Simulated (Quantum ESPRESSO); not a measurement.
The system is Sn2Pt.

```xyz
3
Lattice="0.0000 3.2125 3.2125 3.2125 0.0000 3.2125 3.2125 3.2125 0.0000" Properties=species:S:1:pos:R:3 pbc="T T T"
Pt    0.0000    0.0000    0.0000
Sn    4.8187    4.8187    4.8187
Sn    1.6062    1.6062    1.6062
```

| Quantity | Value |
| --- | --- |
| Program | Quantum ESPRESSO 7.5 |
| Task | phonons |
| Functional | PBE |
| Potentials or basis | SPMS 1.0 PBE |
| Cutoff | 952 eV |
| Density cutoff | 3810 eV |
| k mesh | 7 × 7 × 7 |
| Occupations | cold, width 0.136 eV |
| Spin | no spin polarisation |
| Mixing beta | 0.5 |
| Most SCF iterations | 120 |
| SCF threshold | 6e-10 Ry |

The cell and the atoms were relaxed first, to 23.48 Å³/atom (a = 4.636 Å, b = 4.636 Å, c = 4.636 Å, α = 60.00°, β = 60.00°, γ = 60.00°), and the response was taken there.

**Question.** Which optical modes does the crystal have at the zone centre, and which show in infrared and Raman spectra?

**Answer.** The optical modes are T1u + T2g. Infrared active: T1u. Raman active: T2g.

Optical modes at Γ, degenerate ones joined:
| cm⁻¹ | components | symmetry | active in |
| --- | --- | --- | --- |
| 123 | 3 | T1u | IR |
| 126 | 3 | T2g | Raman |

Run time: the PBE phonon run behind this needed 25 min on one thread of Intel Xeon Platinum 8488C (Sapphire Rapids). The host was shared with other jobs, which can slow a run.
